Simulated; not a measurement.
# A single-point run on ScCuO2

The system is ScCuO2, a crystal from a database, its volume scaled a little. Wanted, at the geometry given: gap or metal, charges, bonding, and the stress on the cell.

Method: DFT, PBE, with U = 5.93 eV and J = 0.6 eV on Cu d, no spin polarisation, plane waves, PAW.

**1. Geometry**

It takes space group P6_3/mmc (No. 194, hexagonal). Conventional cell: a = 3.193 Å, b = 3.193 Å, c = 11.315 Å, α = 90.00°, β = 90.00°, γ = 120.00°. Cu (site symmetry -6m2) has 2 O at 1.82 Å as nearest neighbours. Around Sc (site symmetry -3m) lie 6 O at 2.10 Å. O (site symmetry 3m) is surrounded by 1 Cu at 1.82 Å and 3 Sc at 2.10 Å.

Symmetry-reduced, conventional setting; the input below types the cell that was run:

```cif
data_structure
_symmetry_space_group_name_H-M 'P6_3/mmc'
_symmetry_Int_Tables_number 194
_cell_length_a 3.1929
_cell_length_b 3.1929
_cell_length_c 11.3154
_cell_angle_alpha 90.000
_cell_angle_beta 90.000
_cell_angle_gamma 120.000
_cell_volume 99.90
loop_
_atom_site_label
_atom_site_type_symbol
_atom_site_symmetry_multiplicity
_atom_site_Wyckoff_symbol
_atom_site_fract_x
_atom_site_fract_y
_atom_site_fract_z
_atom_site_occupancy
Cu1 Cu 2 d 0.33333 0.66667 0.75000 1
Sc1 Sc 2 a 0.00000 0.00000 0.50000 1
O1 O 4 f 0.33333 0.66667 0.58953 1
```

The run starts from a saved solution of this cell (checkpoint.read), perhaps found on another mesh.

**2. Self-consistent run**

Input file input.yaml:

```yaml
crystal:
  lattice:
    - [3.19292923, 0.0, 11.31544274]
    - [-1.59646461, 2.76515489, 0.0]
    - [3.19292923, 0.0, -11.31544274]
  atoms:
    - { symbol: Cu, position: [0.29165, 0.6667, 0.04165] }
    - { symbol: Cu, position: [0.79165, 0.6667, 0.54165] }
    - { symbol: Cu, position: [0.2083, 0.3333, 0.4583] }
    - { symbol: Cu, position: [0.7083, 0.3333, 0.9583] }
    - { symbol: Sc, position: [0.0, 0.0, 0.0] }
    - { symbol: Sc, position: [0.5, 0.0, 0.5] }
    - { symbol: Sc, position: [0.25, 0.0, 0.75] }
    - { symbol: Sc, position: [0.75, 0.0, 0.25] }
    - { symbol: O, position: [0.211415, 0.6667, 0.121885] }
    - { symbol: O, position: [0.711415, 0.6667, 0.621885] }
    - { symbol: O, position: [0.128065, 0.3333, 0.538535] }
    - { symbol: O, position: [0.628065, 0.3333, 0.038535] }
    - { symbol: O, position: [0.371885, 0.6667, 0.961415] }
    - { symbol: O, position: [0.871885, 0.6667, 0.461415] }
    - { symbol: O, position: [0.288585, 0.3334, 0.378115] }
    - { symbol: O, position: [0.788585, 0.3334, 0.878115] }
  symmetry: { tolerance: 0.0003 }
kpoints:
  mp_grid: { grid: [6, 6, 6], shift: [0, 0, 0] }
magnetization:
  spin_polarized: false
scf:
  occupations: { method: cold, width: 0.0166 }
  lower_state_search: "off"
  max_iter: 200
hamiltonian:
  pseudopotentials: { kind: paw }
  xc: pbe
  hubbard:
    projectors: all-electron-ortho-atomic
    sites: [{ species: Cu, l: d, u: 5.93, j: 0.6 }]
basis:
  ecutwfc: 420
  fft_grid_basis: typed
output:
  forces: true
  stress: true
  eigenvalues: true
  bader: true
  populations: true
  elf: true
  write_potential: true
  volumetric_format: npy
  dos:
    e_range: [-12, 8]
    de: 0.05
    projected: { site_lists: { Cu: [Cu], O: [O], Sc: [Sc] } }
checkpoint:
  read: saved_state
```

**Question.** What will these runs give? Wanted: largest force; pressure; gap; least direct gap; Bader charges.

**Answer**, as computed:

| quantity | value |
| --- | --- |
| largest force | 0.475 eV/Å on O |
| pressure | 7.8 GPa |
| gap (mesh) | 3.24 eV, indirect |
| least direct gap | 3.27 eV |
| Bader charges | Cu +0.53, Sc +2.03, O -1.28 e |

What this shows: There is a gap of 3.24 eV, with the least direct gap at 3.27 eV; within 0.7 eV of the edges the states project mainly on Cu d (48 %) and O p (37 %) below and Sc d (48 %) and Cu s (18 %) above. At 7.8 GPa the cell is compressed and would expand, and unequal principal stresses would change its shape. O feels the largest force, 0.47 eV/Å, so the positions are not relaxed. Sc loses most charge (+2.03 e on average) and O gains most (-1.28 e).

The run behind this (16 atoms in its input) needed 4.2 min of wall time on one thread (processor not recorded). The program was a development build.
